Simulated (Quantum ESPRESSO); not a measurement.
CSO:

```
S O C
1.0
     2.60072   -3.62786    0.00000
     2.60072    3.62786    0.00000
    -0.93099    0.00000    4.14162
S O C
1 1 1
Cartesian
  0.6916 0.0000 4.1354
  3.6703 0.0000 1.8075
  2.7876 0.0000 1.0286
```

The cell comes from a database or a generator and needn't be the stable form of this composition.

Base run:

* Program: Quantum ESPRESSO 7.5
* Functional: LDA
* Potentials or basis: GBRV 1.5 LDA
* Cutoff: 612 eV
* Density cutoff: 4898 eV
* k mesh: 7 × 7 × 7
* Occupations: fermi-dirac, width 0.05 eV
* Spin: no spin polarisation

Its results: band gap on the k mesh 4.79 eV, indirect (least direct gap 4.86 eV); pressure -2.1 GPa; largest force 1.149 eV/Å.

The run is repeated on the same cell with these changes: functional from LDA to PBEsol; potentials or basis from GBRV 1.5 LDA to GBRV 1.5 PBEsol. What comes out?

Band gap on the k mesh 4.91 eV, indirect (least direct gap 4.98 eV); pressure -0.5 GPa; largest force 0.669 eV/Å.

Caveats: forces of over 1 eV/Å show positions far from the minimum, so gaps and moduli don't describe the material at rest (some runs).

Wall-clock times with 3 atoms in the input: PBEsol band structure, 38 s; LDA band structure, 41 s. They ran on 2 MPI ranks of Intel Xeon 6975P-C (Granite Rapids). This isn't a like-for-like benchmark. The hosts were shared, so the times are rough.
